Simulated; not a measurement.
# CdCl2: energies, forces and stress near the listed structure, part 2 of 2

How do energy, forces, pressure and gap of CdCl2 change under random distortions, further strains and shifts, swapped elements, distortions that keep the symmetry? Each case is one self-consistent run.

DFT PBE, scalar-relativistic, plane waves, PAW. The steps go on from the part before.

## (6) Substitution of an element, cell strained: Cd → Zn

Input file input.yaml:

```yaml
crystal:
  lattice:
    - [1.9232309305, 1.1103778955, 5.8086493975]
    - [-1.9232309305, 1.1103778955, 5.8086493975]
    - [0.0, -2.2207557909, 5.8086493975]
  atoms:
    - { symbol: Zn, position: [0.0, 0.0, 0.0] }
    - { symbol: Cl, position: [0.75, 0.75, 0.75] }
    - { symbol: Cl, position: [0.25, 0.25, 0.25] }
basis:
  ecutwfc: 420
kpoints:
  mp_grid: { grid: [9, 9, 9] }
hamiltonian:
  xc: pbe
scf:
  occupations: { method: gaussian, width: 0.02 }
output:
  forces: true
  stress: true
  eigenvalues: true
```

Launch:

```
$ dft run input.yaml --threads 1 --pin off --max-ram 1331MiB --backend cpu --events-out ev --progress --plain --runs-dir out
```

The log of the run, shortened:

```text
Warning: RAYON_NUM_THREADS=1 ignored (pool sized by the plan → 1); use --threads N
[...]
Pseudopotentials: kind: paw
Pseudopotential: Zn, paw, valence charge 12, recommended cutoff 420 eV (normal), Zn.paw
Pseudopotential: Cl, paw, valence charge 7, recommended cutoff 420 eV (normal), Cl.paw
Functional definition: PBE
[...]
Crystal: 3 atoms, lattice volume = 74.427 Å³
Basis set: ecut = 420 eV, 1453 PW (Γ), FFT grids on a1−a3, a2−a3, a3, exchange–correlation on 54×54×90 points (8 copies of the dense FFT grid, shifted against one another)
Bands: 17, of which v1, the nominal top of the filled ones, is band 13 counted from 1 (12 counted from 0)
Symmetry: 12 space group operations
Space group: R-3m (ITA 166), of the structure as read, at distance tolerance 4.2e-5 Å
k-points: 85 of 729
[...]
SCF iter   1: F=—  HF=-5480.920157 eV  |F-HF|=—  |Δ(HF+E_count)|=         —  Δρ=6.37e-4  dr2=1.87e-4  ethr=1.77e-3  ⟨swp⟩=6.4  Hψ=7855  notcnv=0
[...]
SCF iter   7: F=-5480.919685 eV  HF=-5480.919685 eV  |F-HF|=1.62e-9  |Δ(HF+E_count)|=   1.42e-8  Δρ=2.96e-6  dr2=7.56e-9  ethr=3.85e-10  ⟨swp⟩=4.0  Hψ=4928  notcnv=0
[...]
SCF converged after 7 iterations
Free energy (F): -5480.919685 eV
[...]
E sigma→0 (E₀):  -5480.919685 eV
Fermi energy:    3.088877 eV
[...]
--- Forces (eV/Å), atoms counted from 1 ---
  atom   1  Zn    -0.00000000     0.00000000    -0.00000000
  atom   2  Cl     0.00000000    -0.00000000    -1.06695792
  atom   3  Cl     0.00000000     0.00000000     1.06695792
[...]
--- Stress (GPa, compression-positive) ---
       -6.946550       0.000000       0.000000
        0.000000      -6.946550       0.000000
        0.000000       0.000000      -4.802966
  P = ⅓ Tr σ = -6.2320 GPa (-62.320 kbar)
--- Band table (eV; the first three rows and the last of 85) ---
  k-point 0: bands = ["-11.9218", "-11.2333", "-3.4101", "-3.4101", "-3.3644", "-3.1915", "-3.1915", "-1.4392", "1.1989", "1.1989", "1.2670", "1.2670", "1.6199", "4.5510", "7.7881", "10.1169", "10.1169"]
[...]
```

It took 2.3 s on 1 thread of an x86-64 CPU, shared host; peak memory 0.45 GiB.

## (7) A random distortion, cell strained

The change: strain xx, yy, zz, yz, xz, xy = +4.1, +5.7, +4.2, -0.2, -0.9, -0.6 %; atoms moved by 0.03 Å root mean square, at most 0.03 Å.

Input file input.yaml:

```yaml
crystal:
  lattice:
    - [1.9500169151, 1.1527781291, 6.0476927679]
    - [-2.0615461247, 1.1742033431, 6.0805242109]
    - [-0.0372098252, -2.363118773, 6.0710164739]
  atoms:
    - { symbol: Cd, position: [0.0034031644, -0.0027315888, 0.0022910253] }
    - { symbol: Cl, position: [0.7442710463, 0.7453038855, 0.7567166618] }
    - { symbol: Cl, position: [0.2523257893, 0.2574277033, 0.240992313] }
basis:
  ecutwfc: 420
kpoints:
  mp_grid: { grid: [9, 9, 9] }
hamiltonian:
  xc: pbe
scf:
  occupations: { method: gaussian, width: 0.02 }
output:
  forces: true
  stress: true
  eigenvalues: true
  populations: true
```

Launch:

```
$ dft run input.yaml --threads 1 --pin off --max-ram 1331MiB --backend cpu --events-out ev --progress --plain --runs-dir out
```

The log of the run, shortened:

```text
Warning: RAYON_NUM_THREADS=1 ignored (pool sized by the plan → 1); use --threads N
[...]
Pseudopotentials: kind: paw
Pseudopotential: Cd, paw, valence charge 20, recommended cutoff 420 eV (normal), Cd.paw
Pseudopotential: Cl, paw, valence charge 7, recommended cutoff 420 eV (normal), Cl.paw
Functional definition: PBE
[...]
Crystal: 3 atoms, lattice volume = 85.814 Å³
Basis set: ecut = 420 eV, 1681 PW (Γ), FFT grids on a1−a2, a1−a3, a1, exchange–correlation on 54×54×90 points (8 copies of the dense FFT grid, shifted against one another)
Bands: 21, of which v1, the nominal top of the filled ones, is band 17 counted from 1 (16 counted from 0)
Symmetry: 1 space group operations
Space group: P1 (ITA 1), of the structure as read, at distance tolerance 4.4e-5 Å
k-points: 365 of 729 (time reversal used)
[...]
SCF iter   1: F=—  HF=-10416.628805 eV  |F-HF|=—  |Δ(HF+E_count)|=         —  Δρ=4.17e-4  dr2=1.67e-4  ethr=1.77e-3  ⟨swp⟩=6.0  Hψ=36173  notcnv=0
[...]
SCF iter   7: F=-10416.629778 eV  HF=-10416.629778 eV  |F-HF|=2.76e-10  |Δ(HF+E_count)|=   8.14e-9  Δρ=6.58e-7  dr2=5.55e-10  ethr=2.94e-10  ⟨swp⟩=4.0  Hψ=22354  notcnv=0
[...]
SCF converged after 7 iterations
Free energy (F): -10416.629778 eV
[...]
E sigma→0 (E₀):  -10416.629778 eV
Fermi energy:    3.811461 eV
[...]
--- Forces (eV/Å), atoms counted from 1 ---
  atom   1  Cd    -0.03497034    -0.00866943    -0.12431223
  atom   2  Cl     0.01296497     0.01384936    -0.61010120
  atom   3  Cl     0.02200170    -0.00518029     0.73440357
[...]
--- Stress (GPa, compression-positive) ---
       -3.775771       0.011221       0.034857
        0.011221      -3.761780       0.018350
        0.034857       0.018350      -2.968864
  P = ⅓ Tr σ = -3.5021 GPa (-35.021 kbar)
--- Band table (eV; the first three rows and the last of 365) ---
[... band rows left out ...]
[...]
--- Löwdin populations: 3 sites ---
  site symbol       q [e]
     0     Cd     18.6756
     1     Cl      7.5732
     2     Cl      7.5786
  spilling = 0.005077 (of n_electrons = 34.000000)
```

Run time: 25 s. Hardware: 1 thread of an x86-64 CPU, shared host; peak memory 0.85 GiB.

By site:

```
atom  Löwdin electrons
 Cd1             18.68
 Cl2              7.57
 Cl3              7.58
```

The Löwdin counts miss 0.17 of the 34 electrons, which the atomic orbitals do not span, so they are no charges.

## (8) A distortion of lower symmetry

What differs from the listed cell: strain xx, yy, zz, yz, xz, xy = +0.2, +0.5, +6.4, -1.9, +0.0, +0.0 %; atoms moved by 0.03 Å root mean square, at most 0.04 Å.

Input file input.yaml:

```yaml
crystal:
  lattice:
    - [1.9303693909, 1.0077198337, 6.1685513212]
    - [-1.9303693909, 1.0077198337, 6.1685513212]
    - [0.0, -2.3476584271, 6.2320580578]
  atoms:
    - { symbol: Cd, position: [0.0020991183, -0.0020991183, 0.0] }
    - { symbol: Cl, position: [0.7545675168, 0.7566666352, 0.7395281453] }
    - { symbol: Cl, position: [0.2433333648, 0.2454324832, 0.2604718547] }
basis:
  ecutwfc: 420
kpoints:
  mp_grid: { grid: [9, 9, 9] }
hamiltonian:
  xc: pbe
scf:
  occupations: { method: gaussian, width: 0.02 }
output:
  forces: true
  stress: true
  eigenvalues: true
```

Launch:

```
$ dft run input.yaml --threads 1 --pin off --max-ram 1331MiB --backend cpu --events-out ev --progress --plain --runs-dir out
```

The log of the run, shortened:

```text
Warning: RAYON_NUM_THREADS=1 ignored (pool sized by the plan → 1); use --threads N
[...]
Pseudopotentials: kind: paw
Pseudopotential: Cd, paw, valence charge 20, recommended cutoff 420 eV (normal), Cd.paw
Pseudopotential: Cl, paw, valence charge 7, recommended cutoff 420 eV (normal), Cl.paw
Functional definition: PBE
[...]
Crystal: 3 atoms, lattice volume = 80.156 Å³
Basis set: ecut = 420 eV, 1579 PW (Γ), FFT grids on a1−a2, a1−a3, a1, exchange–correlation on 54×54×90 points (8 copies of the dense FFT grid, shifted against one another)
Bands: 21, of which v1, the nominal top of the filled ones, is band 17 counted from 1 (16 counted from 0)
Symmetry: 2 space group operations
Space group: C2 (ITA 5), of the structure as read, at distance tolerance 4.3e-5 Å
k-points: 205 of 729 (time reversal used)
[...]
SCF iter   1: F=—  HF=-10416.693188 eV  |F-HF|=—  |Δ(HF+E_count)|=         —  Δρ=4.31e-4  dr2=1.84e-4  ethr=1.77e-3  ⟨swp⟩=6.0  Hψ=20219  notcnv=0
[...]
SCF iter   7: F=-10416.694275 eV  HF=-10416.694275 eV  |F-HF|=1.47e-10  |Δ(HF+E_count)|=   2.93e-8  Δρ=8.23e-7  dr2=9.45e-10  ethr=2.94e-10  ⟨swp⟩=4.0  Hψ=12545  notcnv=0
[...]
SCF converged after 7 iterations
Free energy (F): -10416.694275 eV
[...]
E sigma→0 (E₀):  -10416.694275 eV
Fermi energy:    4.658614 eV
[...]
--- Forces (eV/Å), atoms counted from 1 ---
  atom   1  Cd    -0.02623867     0.00000000     0.00000000
  atom   2  Cl     0.01311822    -0.00072295    -0.58167386
  atom   3  Cl     0.01311822     0.00072295     0.58167386
[...]
--- Stress (GPa, compression-positive) ---
       -1.079673      -0.000000       0.000000
       -0.000000      -1.030691       0.162879
        0.000000       0.162879      -2.522014
  P = ⅓ Tr σ = -1.5441 GPa (-15.441 kbar)
--- Band table (eV; the first three rows and the last of 205) ---
  k-point 0: bands = ["-97.1582", "-58.2471", "-58.2417", "-58.2319", "-10.3777", "-9.8488", "-3.3917", "-3.3816", "-3.2723", "-3.0836", "-3.0809", "0.1088", "2.5719", "2.6332", "2.7626", "2.9014", "2.9545", "6.2646", "9.3922", "12.2480", "12.3318"]
[...]
```

Run time: 10 s. Hardware: 1 thread of an x86-64 CPU, shared host; peak memory 0.64 GiB.

Sizes of the forces (eV/Å): Cd1 0.03, Cl2 0.58, Cl3 0.58.

## (9) All points side by side

What follows sums up all 2 parts.

| step | case | energy (meV/atom) | pressure (GPa) | largest force (eV/Å) | gap on the mesh (eV) |
| --- | --- | --- | --- | --- | --- |
| 2 | a distortion that keeps the symmetry | +0.0 | 4.3 | 0.02 | 3.59 |
| 3 | a distortion that keeps the symmetry | -3.3 | 2.3 | 0.68 | 3.27 |
| 4 | a change within the space group | -28.8 | 1.2 | 0.28 | 3.38 |
| 6 | substitution of an element, cell strained: Cd → Zn | n/a | -6.2 | 1.07 | 2.92 |
| 7 | a random distortion, cell strained | -7.1 | -3.5 | 0.73 | 2.92 |
| 8 | a distortion of lower symmetry | -28.6 | -1.5 | 0.58 | 3.21 |

Energies are counted from step 2, with the smearing taken to zero. Other atoms or functionals have another zero of energy (n/a). 

**Reading.** Among the distorted cells of the listed formula and level the largest force, 0.73 eV/Å, acts on Cl3 in step 7. Among the distorted cells of the listed formula and level the gap runs from 2.92 eV to 3.59 eV.

These are semilocal Kohn-Sham gaps, which aren't the measured quantity. Such gaps usually fall short of the measured ones.
